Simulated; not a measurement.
# Ta2C: equation of state with LDA

Ta2C:

```
Ta C
1.0
     3.10590    0.00000    0.00000
    -1.55295    2.68979    0.00000
     0.00000    0.00000    4.94640
Ta C
2 1
Direct
  0.66667 0.33333 0.74799
  0.33333 0.66667 0.25201
  0.00000 0.00000 0.00000
```

* Program: an electronic-structure code
* Task: equation of state
* Functional: LDA
* Potentials or basis: all-electron LAPW, scalar-relativistic
* Basis error allowed: 0.002 eV/atom
* k mesh: 10 × 10 × 6
* Occupations: fermi-dirac, width 0.05 eV
* Spin: no spin polarisation

- Equilibrium volume: 13.37 Å³/atom
- Bulk modulus at fixed shape and positions: 300 GPa
- Pressure derivative of the bulk modulus: 4.1

Energy against volume, from the lowest point:
| volume (Å³/atom) | energy (meV/atom) |
| --- | --- |
| 12.948 | 12.09 |
| 13.223 | 0.42 |
| 13.499 | 0.00 |
| 13.774 | 9.65 |
| 14.050 | 28.48 |
| 14.325 | 55.51 |
| 14.601 | 89.92 |

All runs of the series together: 4 min on 2 threads of Arm Neoverse V1, on a shared host.

Caveat: the cell was scaled at fixed shape and fractional positions, which overstates the stiffness of a crystal with free parameters, most of all of layers and chains. Spin-orbit coupling is left out, which matters for the levels of Ta.
